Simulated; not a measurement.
## CdTe: symmetry broken, then relaxed

These are results of an electronic-structure code, DFT PBEsol, scalar-relativistic, plane waves, PAW, not measurements. Settings: plane waves to 420 eV, k-mesh 8×8×8 (Γ-centred), Gaussian smearing 0.05 eV. No spin polarisation. Energies are free energies at this smearing, counted from the undisturbed cell; pressure is positive in compression.

Reference structure (relaxed at this level):

```xyz
2
Lattice="0.0000 3.2447 3.2447 3.2447 0.0000 3.2447 3.2447 3.2447 0.0000" Properties=species:S:1:pos:R:3 pbc="T T T"
Cd    0.0000    0.0000    0.0000
Te    4.8670    4.8670    4.8670
```

The atoms are displaced (Å, in the unstrained cell):

```csv
atom,ux,uy,uz
Cd1,0.081,-0.191,0.342
Te2,-0.081,0.191,-0.342
```

Cell and atoms are then relaxed.

Problem. Does the relaxation return to the undisturbed structure?

Solution. Yes (up to a choice of domain or origin): same space group and volume, and an energy 0.0 meV/atom from it. The disturbance itself cost 1350.3 meV/atom. The final space group reads F-43m (tolerance 0.05 Å) and the volume changes by 0.00 %.

Final structure:

```xyz
2
Lattice="0.0004 3.2438 3.2454 3.2443 -0.0003 3.2461 3.2441 3.2444 -0.0002" Properties=species:S:1:pos:R:3 pbc="T T T"
Cd    0.0006    3.2436    3.2453
Te    4.8664    4.8660    4.8685
```

The relaxation, step by step (energy from the first step; small jumps at an unchanged geometry come where the plane waves are selected anew for the new cell):

```csv
step,ΔE (meV/atom),largest force component (eV/Å),pressure (GPa)
1,0.0,7.908,16.13
2,-1146.8,1.585,1.95
3,-1288.6,0.855,3.68
4,-1322.4,0.438,2.70
5,-1350.2,0.004,0.16
6,-1350.3,0.000,0.00
7,-1350.3,0.000,0.00
```

Frames along the relaxation (Å, eV/Å):

```xyz
2
Lattice="0.000 3.245 3.245 3.245 0.000 3.245 3.245 3.245 0.000" Properties=species:S:1:pos:R:3:forces:R:3 pbc="T T T" step=1
Cd    0.081   -0.191    0.342   -7.908    6.745   -5.557
Te    4.786    5.058    4.525    7.908   -6.745    5.557
2
Lattice="-0.011 3.244 3.230 3.285 -0.044 3.263 3.240 3.232 0.001" Properties=species:S:1:pos:R:3:forces:R:3 pbc="T T T" step=2
Cd   -0.040   -0.087    0.234   -0.439    0.420   -1.585
Te    4.925    4.911    4.638    0.439   -0.420    1.585
2
Lattice="0.030 3.199 3.150 3.259 -0.010 3.189 3.175 3.154 0.074" Properties=species:S:1:pos:R:3:forces:R:3 pbc="T T T" step=3
Cd    0.010   -0.033    0.092   -0.272    0.179   -0.855
Te    4.838    4.790    4.717    0.272   -0.179    0.855
2
Lattice="0.055 3.146 3.167 3.205 -0.013 3.235 3.196 3.205 -0.004" Properties=species:S:1:pos:R:3:forces:R:3 pbc="T T T" step=4
Cd    0.059    0.009   -0.009   -0.438   -0.252    0.050
Te    4.783    4.745    4.806    0.438    0.252   -0.050
2
Lattice="0.006 3.233 3.240 3.241 -0.003 3.250 3.239 3.240 -0.002" Properties=species:S:1:pos:R:3:forces:R:3 pbc="T T T" step=5
Cd    0.002   -0.001    0.000   -0.002   -0.004   -0.003
Te    4.862    4.854    4.867    0.002    0.004    0.003
2
Lattice="0.000 3.244 3.245 3.244 0.000 3.246 3.244 3.244 0.000" Properties=species:S:1:pos:R:3:forces:R:3 pbc="T T T" step=6
Cd    0.000    0.000    0.000    0.000    0.000    0.000
Te    4.866    4.866    4.869    0.000    0.000    0.000
2
Lattice="0.000 3.244 3.245 3.244 0.000 3.246 3.244 3.244 0.000" Properties=species:S:1:pos:R:3:forces:R:3 pbc="T T T" step=7
Cd    0.000    0.000    0.000    0.000    0.000    0.000
Te    4.866    4.866    4.869    0.000    0.000    0.000
```

Cost: 3 runs of about 6.7 core-minutes in all, on AMD EPYC 7R43 (Zen 3) (shared hosts).